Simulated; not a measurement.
**Structures of GaAs: which is lowest?**

Plane-wave DFT with scalar-relativistic PAW potentials, cutoff 420 eV, Γ-centred meshes chosen by cell and gap, Gaussian smearing with energies taken to zero width. Every cell was relaxed (cell and atoms) in a run of its own, within the symmetry of its start. Functional: PBE+D3(BJ).

Relaxed structures (starts from databases or built by putting these elements on another compound's sites):
A. P6_3mc, 4 atoms in the computed cell, a = 3.999 Å, c = 6.597 Å; sites (symmetry × multiplicity) Ga 3m. × 2, As 3m. × 2; start: database
B. F-43m, 2 atoms in the computed cell, a = 5.676 Å; sites (symmetry × multiplicity) Ga -43m × 4, As -43m × 4; start: database

Q: Rank them by energy. Could pressure change the order?

A:
| structure | group | E − E(lowest) (meV/atom) | V (Å³/atom) | gap on mesh (eV) |
| --- | --- | --- | --- | --- |
| B | F-43m | 0.0 | 22.85 | 0.43 |
| A | P6_3mc | 12.4 | 22.84 | 0.43 |

B is lowest, 12 meV/atom under A. The two lowest differ in volume by under 3 %, too little for a first-order estimate of what pressure does to that pair (other pairs aren't weighed here); with rigid cells even 3 % in favour of the higher one would need about 3 GPa. Other structures may lie lower than all of these, and vibrations aren't counted.

Run times: of two timed runs behind this (PBE+D3(BJ) cell relaxation; inputs of 2 to 4 atoms), the shorter took 5.2 s of wall time and the longer 79 s, on 1 to 4 threads of Intel Xeon 6975P-C (Granite Rapids) or Intel Xeon Platinum 8259CL (Skylake/Cascade Lake). The hosts were shared with other jobs. The program was a development build.
